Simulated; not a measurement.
Input and command of a calculation (plane waves; scalar-relativistic PAW potentials unless the input names others):

```yaml
crystal:
  lattice:
    - [-5.3716179633, -3.1013050771, 4.7593783794]
    - [5.3716179633, -3.1013050771, 4.7593783794]
    - [0.0, 6.2026101541, 4.7593783794]
  atoms:
    - { symbol: Zn, position: [0.331449547, 0.331449547, 0.331449547] }
    - { symbol: Zn, position: [0.8490843519, 0.8616210021, 0.3635860453] }
    - { symbol: Zn, position: [0.8616210021, 0.3635860453, 0.8490843519] }
    - { symbol: Zn, position: [0.3635860453, 0.8490843519, 0.8616210021] }
    - { symbol: Zn, position: [0.6284337177, 0.6284337177, 0.6284337177] }
    - { symbol: Zn, position: [0.1266032492, 0.1322824759, 0.6283494612] }
    - { symbol: Zn, position: [0.1322824759, 0.6283494612, 0.1266032492] }
    - { symbol: Zn, position: [0.6283494612, 0.1266032492, 0.1322824759] }
    - { symbol: C, position: [0.0957220439, 0.0957220439, 0.0957220439] }
    - { symbol: Sn, position: [0.6494576472, 0.6411994332, 0.150046661] }
    - { symbol: Sn, position: [0.6411994332, 0.150046661, 0.6494576472] }
    - { symbol: Sn, position: [0.150046661, 0.6494576472, 0.6411994332] }
    - { symbol: Sn, position: [0.8482553925, 0.8482553925, 0.8482553925] }
    - { symbol: Sn, position: [0.3435798498, 0.3532300056, 0.867159084] }
    - { symbol: Sn, position: [0.3532300056, 0.867159084, 0.3435798498] }
    - { symbol: Sn, position: [0.867159084, 0.3435798498, 0.3532300056] }
    - { symbol: O, position: [0.6348868653, 0.3885505265, 0.2351890871] }
    - { symbol: O, position: [0.0988306882, 0.9716097351, 0.2145636059] }
    - { symbol: O, position: [0.1005755214, 0.4151514116, 0.7673138339] }
    - { symbol: O, position: [0.599730467, 0.9040573451, 0.7485426252] }
    - { symbol: O, position: [0.2351890871, 0.6348868653, 0.3885505265] }
    - { symbol: O, position: [0.7673138339, 0.1005755214, 0.4151514116] }
    - { symbol: O, position: [0.7485426252, 0.599730467, 0.9040573451] }
    - { symbol: O, position: [0.2145636059, 0.0988306882, 0.9716097351] }
    - { symbol: O, position: [0.3885505265, 0.2351890871, 0.6348868653] }
    - { symbol: O, position: [0.9040573451, 0.7485426252, 0.599730467] }
    - { symbol: O, position: [0.9716097351, 0.2145636059, 0.0988306882] }
    - { symbol: O, position: [0.4151514116, 0.7673138339, 0.1005755214] }
    - { symbol: O, position: [0.3948421698, 0.5951461494, 0.746062782] }
    - { symbol: O, position: [0.8951868005, 0.0971328341, 0.7579288785] }
    - { symbol: O, position: [0.9026283272, 0.5946349809, 0.2474421909] }
    - { symbol: O, position: [0.431300228, 0.0999915525, 0.2886414264] }
    - { symbol: O, position: [0.5951461494, 0.746062782, 0.3948421698] }
    - { symbol: O, position: [0.0999915525, 0.2886414264, 0.431300228] }
    - { symbol: O, position: [0.0971328341, 0.7579288785, 0.8951868005] }
    - { symbol: O, position: [0.5946349809, 0.2474421909, 0.9026283272] }
    - { symbol: O, position: [0.746062782, 0.3948421698, 0.5951461494] }
    - { symbol: O, position: [0.2474421909, 0.9026283272, 0.5946349809] }
    - { symbol: O, position: [0.2886414264, 0.431300228, 0.0999915525] }
    - { symbol: O, position: [0.7579288785, 0.8951868005, 0.0971328341] }
  host:
    lattice:
      - [2.6858089816, 1.5506525385, 4.7593783794]
      - [-2.6858089816, 1.5506525385, 4.7593783794]
      - [0.0, -3.1013050771, 4.7593783794]
    atoms:
      - { symbol: Zn, position: [0.3663585562, 0.3663585562, 0.3663585562] }
      - { symbol: Zn, position: [0.6336414438, 0.6336414438, 0.6336414438] }
      - { symbol: Sn, position: [0.1501688642, 0.1501688642, 0.1501688642] }
      - { symbol: Sn, position: [0.8498311358, 0.8498311358, 0.8498311358] }
      - { symbol: O, position: [0.0505505877, 0.4454694456, 0.7597792598] }
      - { symbol: O, position: [0.7597792598, 0.0505505877, 0.4454694456] }
      - { symbol: O, position: [0.4454694456, 0.7597792598, 0.0505505877] }
      - { symbol: O, position: [0.9494494123, 0.5545305544, 0.2402207402] }
      - { symbol: O, position: [0.5545305544, 0.2402207402, 0.9494494123] }
      - { symbol: O, position: [0.2402207402, 0.9494494123, 0.5545305544] }
basis:
  ecutwfc: 420
  xc_grid: 2
kpoints:
  mp_grid: { grid: [2, 2, 2], shift: [0.5, 0.5, 0.5] }
hamiltonian:
  xc: pbe
  hubbard: { sites: [{ species: Sn, l: p, u_eff: 20.0 }] }
scf:
  occupations: { method: gaussian, width: 0.01 }
  max_iter: 80
output:
  forces: true
  eigenvalues: true
```

```bash
dft run input.yaml --threads 4 --pin off --max-ram 10240MiB --backend cpu --events-out ev --progress --plain --runs-dir out
```

Abridged log:
```
Basis set: ecut = 420 eV, 9237 PW (Γ), exchange–correlation on 108×108×108 points (8 copies of the dense FFT grid, shifted against one another)
Bands: 211, of which v1, the nominal top of the filled ones, is band 171 counted from 1 (170 counted from 0)
Symmetry: 3 space group operations
k-points: 2 of 8 (time reversal used)
SCF iter   1: F=—  HF=-82522.587974 eV  |F-HF|=—  |Δ(HF+E_count)|=         —  Δρ=1.04e-1  dr2=3.89e1  ethr=3.10e-3  ⟨swp⟩=6.0  Hψ=1574  notcnv=0  defer=31
SCF iter   2: F=—  HF=-82519.513852 eV  |F-HF|=—  |Δ(HF+E_count)|=    3.07e0  Δρ=3.95e-2  dr2=5.96e0  ethr=3.10e-3  ⟨swp⟩=2.0  Hψ=750  notcnv=0  defer=66
SCF iter   3: F=—  HF=-82520.970395 eV  |F-HF|=—  |Δ(HF+E_count)|=    1.46e0  Δρ=2.17e-2  dr2=2.18e0  ethr=1.74e-3  ⟨swp⟩=2.5  Hψ=718  notcnv=0  defer=65
SCF iter   4: F=—  HF=-82520.886176 eV  |F-HF|=—  |Δ(HF+E_count)|=   8.42e-2  Δρ=8.61e-3  dr2=2.59e-1  ethr=6.36e-4  ⟨swp⟩=3.0  Hψ=642  notcnv=0  defer=65
SCF iter   5: F=—  HF=-82520.931470 eV  |F-HF|=—  |Δ(HF+E_count)|=   4.53e-2  Δρ=3.41e-3  dr2=3.89e-2  ethr=7.57e-5  ⟨swp⟩=3.0  Hψ=714  notcnv=0  defer=65
SCF iter   6: F=—  HF=-82520.946471 eV  |F-HF|=—  |Δ(HF+E_count)|=   1.50e-2  Δρ=1.11e-3  dr2=5.85e-3  ethr=1.14e-5  ⟨swp⟩=2.0  Hψ=642  notcnv=0  defer=65
SCF iter   7: F=—  HF=-82520.947896 eV  |F-HF|=—  |Δ(HF+E_count)|=   1.42e-3  Δρ=5.22e-4  dr2=1.10e-3  ethr=1.71e-6  ⟨swp⟩=2.0  Hψ=714  notcnv=0  defer=65
SCF iter   8: F=—  HF=-82520.948713 eV  |F-HF|=—  |Δ(HF+E_count)|=   8.17e-4  Δρ=2.32e-4  dr2=2.42e-4  ethr=3.20e-7  ⟨swp⟩=2.0  Hψ=674  notcnv=0  defer=65
SCF iter   9: F=—  HF=-82520.948882 eV  |F-HF|=—  |Δ(HF+E_count)|=   1.69e-4  Δρ=1.32e-4  dr2=6.06e-5  ethr=7.09e-8  ⟨swp⟩=2.0  Hψ=627  notcnv=0  defer=65
SCF iter  10: F=—  HF=-82520.949444 eV  |F-HF|=—  |Δ(HF+E_count)|=   5.62e-4  Δρ=3.06e-5  dr2=4.72e-6  ethr=1.77e-8  ⟨swp⟩=2.0  Hψ=699  notcnv=0  defer=65
SCF iter  11: F=—  HF=-82520.949450 eV  |F-HF|=—  |Δ(HF+E_count)|=   5.47e-6  Δρ=2.05e-5  dr2=1.82e-6  ethr=1.38e-9  ⟨swp⟩=2.0  Hψ=581  notcnv=0  defer=65
SCF iter  12: F=—  HF=-82520.949451 eV  |F-HF|=—  |Δ(HF+E_count)|=   1.12e-6  Δρ=1.22e-5  dr2=6.18e-7  ethr=5.31e-10  ⟨swp⟩=2.0  Hψ=627  notcnv=0  defer=65
SCF iter  13: F=-82520.949451 eV  HF=-82520.949451 eV  |F-HF|=2.62e-9  |Δ(HF+E_count)|=   5.37e-8  Δρ=3.42e-6  dr2=3.82e-8  ethr=2.92e-11  ⟨swp⟩=15.5  Hψ=2876  notcnv=0
SCF 1 converged in 13 iterations: F = -82520.949451 eV  dr2 = 3.82e-8
SCF converged after 13 iterations
Free energy (F): -82520.949451 eV
Harris-Foulkes:  -82520.949451 eV  (|F-HF|=2.62e-9)
Internal energy: -82520.949451 eV  (E = F + TS)
E sigma→0 (E₀):  -82520.949451 eV
Fermi energy:    9.566452 eV
--- Forces (eV/Å), atoms counted from 1 ---
  atom   1  Zn     0.00000000     0.00000000    -0.17290579
  atom   2  Zn     0.11423016    -0.01079706    -0.06025115
  atom   3  Zn    -0.06646561    -0.09352770    -0.06025115
  atom   4  Zn    -0.04776456     0.10432475    -0.06025115
  atom   5  Zn     0.00000000     0.00000000     0.10669082
  atom   6  Zn     0.00360759    -0.04607069     0.12794967
  atom   7  Zn    -0.04170218     0.01991108     0.12794967
  atom   8  Zn     0.03809459     0.02615961     0.12794967
  atom   9  C      0.00000000     0.00000000    -0.08660714
  atom  10  Sn     0.12960373     0.15718806    -0.51661595
  atom  11  Sn     0.07132699    -0.19083415    -0.51661595
  atom  12  Sn    -0.20093071     0.03364609    -0.51661595
  atom  13  Sn     0.00000000     0.00000000     0.47615991
  atom  14  Sn    -0.19325375     0.24518710     0.05137652
  atom  15  Sn     0.30896513     0.04476911     0.05137652
  atom  16  Sn    -0.11571138    -0.28995621     0.05137652
  atom  17  O     -0.17750589     0.28525319    -0.26712468
  atom  18  O      0.34377280    -0.08596987    -0.23988548
  atom  19  O      0.12211007     0.31928201    -0.30837071
  atom  20  O      0.02914043     0.35369887    -0.31426805
  atom  21  O     -0.15828357    -0.29635120    -0.26712468
  atom  22  O     -0.33756137    -0.05389058    -0.30837071
  atom  23  O     -0.32088242    -0.15161308    -0.31426805
  atom  24  O     -0.09743431     0.34070092    -0.23988548
  atom  25  O      0.33578945     0.01109801    -0.26712468
  atom  26  O      0.29174199    -0.20208578    -0.31426805
  atom  27  O     -0.24633849    -0.25473105    -0.23988548
  atom  28  O      0.21545130    -0.26539143    -0.30837071
  atom  29  O      0.07995403    -0.44857312     0.41307815
  atom  30  O      0.02535277    -0.41782064     0.33203759
  atom  31  O      0.00575404    -0.39653173     0.36187907
  atom  32  O      0.21008059    -0.51927355     0.31239491
  atom  33  O     -0.42845273     0.15504434     0.41307815
  atom  34  O     -0.55474438     0.07770164     0.31239491
  atom  35  O     -0.37451967     0.18695418     0.33203759
  atom  36  O     -0.34628357     0.19328272     0.36187907
  atom  37  O      0.34849870     0.29352878     0.41307815
  atom  38  O      0.34052953     0.20324901     0.36187907
  atom  39  O      0.34466379     0.44157191     0.31239491
  atom  40  O      0.34916691     0.23086646     0.33203759
Occupation matrices written to <dir>
```

Problem. Find the fault.

Solution. The fault is an enormous or negative U (hamiltonian.hubbard: not typed → {"sites": [{"species": "Sn", "l": "p", "u_eff": 20.0}]}, the first being the value of the sound run). Setting it back cures it. The run converged all the same, with an energy at zero smearing 1.7 eV/atom above the reference's (the Hamiltonian itself differs), largest force 0.641 eV/Å, gap on the mesh 2.09 eV, so convergence alone doesn't show that an input is right. A reference run on usual settings, whose relaxation ended at this geometry, converged, and the end of its own relaxation has largest force 0.015 eV/Å, gap on the mesh 2.32 eV.

It took 7.2 s on 4 threads of Intel(R) Xeon(R) 6975P-C (Granite Rapids), with other jobs on the host, peak memory 1.4 GiB.